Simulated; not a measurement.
**NiCl2 (R-3m): equation of state**

The task here is to estimate one member of a computed series from the others.

The COD entry's cell or inner coordinates are ideal or old and differ from later refinements, so a difference from it is no clean test against experiment.

Program: an electronic-structure code. Level of theory: DFT PBE, scalar-relativistic, plane waves, PAW. These are calculated values, not measurements.

The runs add the D3(BJ) dispersion term to the functional named.

## The structure to begin with

Symmetry: R-3m, No. 166, trigonal system. Conventional cell: a = 3.452 Å, b = 3.452 Å, c = 17.066 Å, α = 90.00°, β = 90.00°, γ = 120.00°. Ni (site symmetry -3m) has 6 Cl at 2.39 Å as nearest neighbours. Cl (site symmetry 3m) is surrounded by 3 Ni at 2.39 Å.

Coordinates:

```cif
data_structure
_symmetry_space_group_name_H-M 'R-3m:H'
_symmetry_Int_Tables_number 166
_cell_length_a 3.4523
_cell_length_b 3.4523
_cell_length_c 17.0662
_cell_angle_alpha 90.000
_cell_angle_beta 90.000
_cell_angle_gamma 120.000
_cell_volume 176.15
loop_
_atom_site_label
_atom_site_type_symbol
_atom_site_symmetry_multiplicity
_atom_site_Wyckoff_symbol
_atom_site_fract_x
_atom_site_fract_y
_atom_site_fract_z
_atom_site_occupancy
Ni1 Ni 3 a 0.00000 0.00000 0.00000 1
Cl1 Cl 6 c 0.33333 0.66667 0.92323 1
```

This cell comes from an earlier session at PBE: 19.573 Å³/atom at -0.01 GPa, on a 8×8×8 mesh. The large moments point both ways and cancel.

Volume factors to run: 0.980, 1.020, 0.960, 1.040.

The first run:

input.yaml reads:

```yaml
crystal:
  lattice:
    - [1.7145723714, -0.9899088202, 11.301129527]
    - [0.0, 1.9798176404, 11.301129527]
    - [-1.7145723714, -0.9899088202, 11.301129527]
  atoms:
    - { symbol: Ni, position: [0.0, 0.0, 0.0], spin: 1.61 }
    - { symbol: Cl, position: [0.1282841213, 0.1282841213, 0.1282841213] }
    - { symbol: Cl, position: [0.3717159179, 0.3717159179, 0.3717159179] }
    - { symbol: Ni, position: [0.5, 0.5, 0.5], spin: -1.61 }
    - { symbol: Cl, position: [0.6282840821, 0.6282840821, 0.6282840821] }
    - { symbol: Cl, position: [0.8717158787, 0.8717158787, 0.8717158787] }
basis:
  ecutwfc: 420
  ecutrho_ratio: 4
kpoints:
  mp_grid: { grid: [8, 8, 8] }
hamiltonian:
  xc: pbe
  dispersion: d3bj
scf:
  occupations: { method: gaussian, width: 0.05 }
output:
  forces: true
  stress: true
  eigenvalues: true
  populations: true
magnetization:
  spin_polarized: true
relax:
  f_tol: 0.01
  max_steps: 40
  cell: { stress_tol: 0.1, fix: [volume] }
```

Started as:

```console
$ dft run input.yaml --threads 2 --pin off --max-ram 5120MiB --backend cpu --events-out ev --progress --plain --runs-dir out
```

Steps of the session up to this table: Volume × 0.980; Volume × 1.020; Scaling the volume by 0.960; Volume × 1.040.

One of the session's tables, all rows but one given; the rest of the session is left out.

It belongs to the step «The fit». 

```
volume (Å³/atom)  energy (meV/atom)  pressure (GPa)  gap (eV)
          18.790               2.53            1.13      1.18
          19.181               0.58            0.50      1.19
          19.573               0.00           -0.01      1.20
          19.964                  ?               ?         ?
          20.355               1.84           -0.68      1.21
```

Estimate the missing values for volume (Å³/atom) = 19.964.

Worked estimate for «energy (meV/atom)». A straight line through the neighbours (19.573, 0.00) and (20.355, 1.84) gives 0.00 + (1.84 − 0.00) × (19.964 − 19.573) / (20.355 − 19.573) = 0.92; a parabola fitted to 3 rows on both sides gives 0.42.

The run gave: energy (meV/atom): 0.51; pressure (GPa): -0.40; gap (eV): 1.21. In «energy (meV/atom)» the line misses by +0.41 and the parabola by -0.09.

To keep in mind: Warnings in the runs' records: anti translation declined, relaxed geometry near dispersion switch.

Timing: 5 of the runs behind this (inputs of 6 atoms) took 22 to 33 s of wall time each (median 25 s), on 2 threads of AMD EPYC 9R45 (Zen 5). The hosts were shared with other jobs. The program was a development build.
